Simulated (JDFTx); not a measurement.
Crystal: TiS2.

```
Ti S
1.0
     3.41200    0.00000    0.00000
    -1.70600    2.95488    0.00000
     0.00000    0.00000    5.69500
Ti S
1 2
Direct
  0.00000 0.00000 0.00000
  0.66667 0.33333 0.75000
  0.33333 0.66667 0.25000
```

Base run:

| Quantity | Value |
| --- | --- |
| Program | JDFTx 1.7.0 (patched build) |
| Functional | PBEsol |
| Potentials or basis | PseudoDojo-SR-PBEsol-0.4.1-standard with smoothed tails |
| Cutoff | 1143 eV |
| Density cutoff | 9143 eV |
| k mesh | 9 × 9 × 5 |
| Occupations | fermi-dirac, width 0.05 eV |
| Spin | no spin polarisation |

Its results: band gap on the k mesh none (metal or under the smearing width); pressure -3.6 GPa; largest force 0.275 eV/Å.

Task: The run is repeated on the same cell with these changes: functional from PBEsol to LDA; potentials or basis from PseudoDojo-SR-PBEsol-0.4.1-standard with smoothed tails to PseudoDojo-SR-LDA-0.4.1-standard with smoothed tails. What comes out?

Result: Band gap on the k mesh none (metal or under the smearing width); pressure -6.3 GPa; largest force 0.432 eV/Å.

Caveats: the empty levels aren't tightly converged (some runs).

Wall time of the runs with 3 atoms in the input: LDA single point, 4.3 min on one thread of Intel Xeon Platinum 8488C (Sapphire Rapids); PBEsol single point, 4.8 min on one thread of Arm Neoverse V2. Launch command: `jdftx -c 1 -i TiS2.in -o TiS2.out`. This isn't a like-for-like benchmark. The hosts were shared, so the times are rough.
